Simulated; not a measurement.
**ZnO: what 6 defects on O sites do to their neighbours**

Host: ZnO (wurtzite type, P6_3mc), a cell from the COD. Each run holds one defect in a supercell and relaxes the ions at the host's lattice; DFT with the program (plane waves and PAW, scalar-relativistic, PBE). Charged cells have a uniform background.

```
  defect  cell charge  atoms in the cell  neighbours in the host (Å)  after relaxing (Å)  change (%)  gap on the mesh (eV)
 vacancy            0                 47                4 Zn at 1.98           1.69–1.80       -11.4                   1.4
 N for O           -1                 48                4 Zn at 1.98                1.91        -3.5                   0.2
 F for O           +1                 48                4 Zn at 1.98           2.14–2.20        +9.4                   0.7
 P for O           -1                 48                4 Zn at 1.98                   ?           ?                     ?
As for O           -1                 48                4 Zn at 1.98           2.26–2.29       +14.9                  none
Te for O            0                 48                4 Zn at 1.98           2.43–2.50       +24.1                  none
```

Problem. Estimate the withheld values for P for O (-1).

Solution. after relaxing (Å): 2.18–2.21; change (%): +10.9; gap on the mesh (eV): none. The neighbours move outwards for F for O (+1), P for O (-1), As for O (-1) and Te for O. They move inwards for vacancy and N for O (-1). The widest shell is that of Te for O (+24.1 %), the tightest that of vacancy (-11.4 %). Over the substituted atoms the rank correlation of the mean distance with the covalent radius of the new atom is 0.90; the charge of the cells differs too.

A straight line through the other 4 rows, mean distance = 1.742 + 0.475 × covalent radius (rms miss 0.12 Å), gives 2.25 Å for covalent radius = 1.07, inside the range of the rows; the run gives 2.19 Å, no farther from the line than the rows themselves.

The perfect cells hold 48 atoms, so the defects feel their images. No gap above 0.1 eV remains in the cells of P for O (-1), As for O (-1) and Te for O, so the state there may be spread over the cell or only partly filled; the count of electrons, a small gap of the host in PBE or the small cell can cause that. The calculated pressure of the neutral cells reaches 10 GPa. The atoms started on their sites, so minima off the site may be missed. Runs in which the defect rebuilt its surroundings (a neighbour moved by more than 0.75 Å, or the shell split) are left out, so the table shows the tamer cases.

Timing: 6 timed runs behind this (inputs of 47 to 48 atoms) needed 2.9 to 9.4 min of wall time each (median 4.7 min), on 4 threads of various AMD EPYC and Intel Xeon processors. Launch command: `dft run input.yaml --threads 4 --pin off --max-ram 8192MiB --backend cpu --events-out ev --progress --plain --runs-dir out`. The machines were shared with other jobs. The program was a development build.
